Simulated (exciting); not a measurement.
Wanted: the native input for an exciting sodium run.

```
Task                                     : band structure
Functional                               : LDA
Potentials or basis                      : all-electron LAPW+lo, shipped species files, valence relativity iora*
rgkmax                                   : 9
k mesh                                   : 8 × 8 × 8
Occupations                              : methfessel-paxton, width 0.2 eV
Spin                                     : no spin polarisation
outputlevel                              : high
gmaxvr (cutoff of density and potential) : 14 1/bohr
lmaxapw (and lmaxmat)                    : 10
lmaxvr                                   : 8
nempty                                   : 18
Valence relativity                       : iora*
epsengy                                  : 1e-05 Ha
epspot                                   : 1e-05 Ha
maxscl                                   : 60
Muffin-tin radii                         : Cu 2.0, Sc 2.0 bohr
```

The system is ScCu.

```xyz
2
Lattice="3.2560 0.0000 0.0000 0.0000 3.2560 0.0000 0.0000 0.0000 3.2560" Properties=species:S:1:pos:R:3 pbc="T T T"
Cu    0.0000    0.0000    0.0000
Sc    1.6280    1.6280    1.6280
```

One way to write it, as run:

input.xml

```xml
<input>
  <title>ScCu</title>
  <structure speciespath="./" tshift="false">
    <crystal scale="1">
      <basevect>6.152948261782 0.000000000000 0.000000000000</basevect>
      <basevect>0.000000000000 6.152948261782 0.000000000000</basevect>
      <basevect>0.000000000000 0.000000000000 6.152948261782</basevect>
    </crystal>
    <species speciesfile="Cu.xml" rmt="2">
      <atom coord="0.000000000000 0.000000000000 0.000000000000"/>
    </species>
    <species speciesfile="Sc.xml" rmt="2">
      <atom coord="0.500000000000 0.500000000000 0.500000000000"/>
    </species>
  </structure>
  <groundstate do="fromscratch" ngridk="8 8 8" rgkmax="9" gmaxvr="14" lmaxapw="10" lmaxmat="10" lmaxvr="8" xctype="LDA_PW" stype="Methfessel-Paxton 1" swidth="0.00734986" nempty="18" ValenceRelativity="iora*" epsengy="1e-05" epspot="1e-05" maxscl="60" outputlevel="high"/>
  <properties>
    <bandstructure>
      <plot1d>
        <path steps="80">
          <point coord="0 0 0" label="G"/>
          <point coord="0 0.5 0" label="X"/>
          <point coord="0.5 0.5 0" label="M"/>
          <point coord="0 0 0" label="G"/>
          <point coord="0.5 0.5 0.5" label="R"/>
          <point coord="0 0.5 0" label="X" breakafter="true"/>
          <point coord="0.5 0.5 0" label="M"/>
          <point coord="0.5 0.5 0.5" label="R"/>
        </path>
      </plot1d>
    </bandstructure>
  </properties>
</input>
```

Potentials or basis: all-electron LAPW+lo, shipped species files, valence relativity iora*.

Run with:

```console
$ OMP_NUM_THREADS=1 exciting_smp
```

Results of the run:

* Band gap on the k mesh: none (metal or under the smearing width)
* All electrons inside the program's atomic spheres: Cu 27.35; Sc 18.43 (radii Cu 2.0, Sc 2.0 bohr)
* Density of states at the Fermi level: 2.02 states/eV per cell

Caveat: the log's total energy holds no entropy term; the free energy is that total less TS from the occupations.

It took 110 s on 1 thread of Arm Neoverse V2, on a shared host, peak memory 0.13 GiB.
